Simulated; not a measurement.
**Structures of LiHPd: which is lowest?**

Plane-wave DFT with scalar-relativistic PAW potentials, cutoff 420 eV, Γ-centred meshes chosen by cell and gap, Gaussian smearing with energies taken to zero width. Every cell was relaxed (cell and atoms) in a run of its own, within the symmetry of its start. Functional: PBE.

Relaxed structures (starts from databases or built by putting these elements on another compound's sites):
A. P4/nmm, 6 atoms in the computed cell, a = 3.567 Å, c = 5.403 Å; sites (symmetry × multiplicity) Li 4mm × 2, H -4m2 × 2, Pd 4mm × 2; start: built
B. I4/mmm, 12 atoms in the computed cell, a = 7.648 Å, c = 5.161 Å; sites (symmetry × multiplicity) Li m2m. × 8, H m.2m × 8, Pd m2m. × 8; start: built
C. P4/mmm, 3 atoms in the computed cell, a = 2.795 Å, c = 3.972 Å; sites (symmetry × multiplicity) Li 4/mmm × 1, H 4/mmm × 1, Pd 4/mmm × 1; start: database
D. Pnma, 12 atoms in the computed cell, a = 8.574 Å, b = 3.015 Å, c = 4.962 Å; sites (symmetry × multiplicity) Li .m. × 4, H .m. × 4, Pd .m. × 4; start: built

Rank them by energy. Could pressure change the order?

```tsv
structure	group	E − E(lowest) (meV/atom)	V (Å³/atom)	gap on mesh (eV)
C	P4/mmm	0.0	10.34	0.00
D	Pnma	65	10.69	0.00
A	P4/nmm	163	11.46	0.00
B	I4/mmm	278	12.58	0.00
```

C is lowest, 65 meV/atom under D. The lowest is also the densest of these, so pressure wouldn't bring one of the others in at first order. Other structures may lie lower than all of these, and vibrations aren't counted.

Time and hardware: 4 timed runs behind this (PBE cell relaxation; inputs of 3 to 12 atoms) needed 45 s to 6 min of wall time each, on one thread of Arm Neoverse V1 (where recorded). Launch command of the longest: `dft run input.yaml --threads 1 --pin off --max-ram 2560MiB --backend cpu --events-out ev --progress --plain --runs-dir out`. Some hosts were shared, so the times are rough. The program was a development build.
